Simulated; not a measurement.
**Two inputs for Na3B2PO5F4**

Cell: a computed structure from the Materials Project (it need not be an observed phase), taken as it stands.

Space group Ama2 (No. 40); a = 9.1700, b = 6.8403, c = 12.3847 Å.

```
site  Wyckoff  site symmetry       x       y       z
 Na1       4a            ..2  0.0000  0.0000  0.8054
 Na3       4a            ..2  0.0000  0.0000  0.1910
 Na5       4a            ..2  0.0000  0.0000  0.5084
  B7       4b            m..  0.7500  0.5709  0.4943
  B9       4b            m..  0.7500  0.2441  0.3934
   P       4b            m..  0.2500  0.7683  0.6162
 O13       4b            m..  0.7500  0.9504  0.9000
 O15       4b            m..  0.2500  0.0364  0.0986
 O17       4b            m..  0.7500  0.1392  0.4970
 O19       8c              1  0.1079  0.8241  0.6699
 F23       8c              1  0.8773  0.6957  0.4945
 F27       8c              1  0.8772  0.1754  0.3333
```

One atom of each set is listed; the run and its k-mesh use a cell of 30 atoms with edges of 9.17, 7.07, 7.07 Å.

Reference run. Method: Kohn–Sham DFT, PBE, plane waves and PAW, scalar-relativistic, 420 eV cutoff, Γ-centred 3×4×4 k-points, Fermi–Dirac smearing 0.02 eV.

Task: The input is changed as follows: `accuracy`: not typed → medium; `scf.eigensolver.kind`: not typed → davidson; `basis.precision`: not typed → f64. What happens to V_zz (10²¹ V/m²) and η?

Result: 

```tsv
site	V_zz reference	η reference	V_zz changed	η changed
Na1	0.58	0.50	0.58	0.50
Na3	-1.04	0.46	-1.04	0.46
Na5	0.33	0.70	0.33	0.70
B7	-0.61	0.37	-0.61	0.37
B9	-0.79	0.58	-0.79	0.58
P	-5.69	0.98	-5.69	0.98
O13	10.27	0.37	10.27	0.37
O15	11.05	0.53	11.05	0.53
O17	11.17	0.46	11.17	0.46
O19	8.13	0.18	8.13	0.18
F23	14.87	0.04	14.87	0.04
F27	14.41	0.01	14.41	0.01
```

All printed values agree. SCF iterations: 7 and 7.

Timing: of two timed runs behind this (inputs of 30 atoms), the shorter took 50 s of wall time and the longer 88 s, on one thread of Intel Xeon 6975P-C (Granite Rapids). Launch command: `dft run input.yaml --threads 1 --pin off --max-ram 2560MiB --backend cpu --events-out ev --progress --plain --runs-dir out`. The hosts were shared, and the program was a development build.
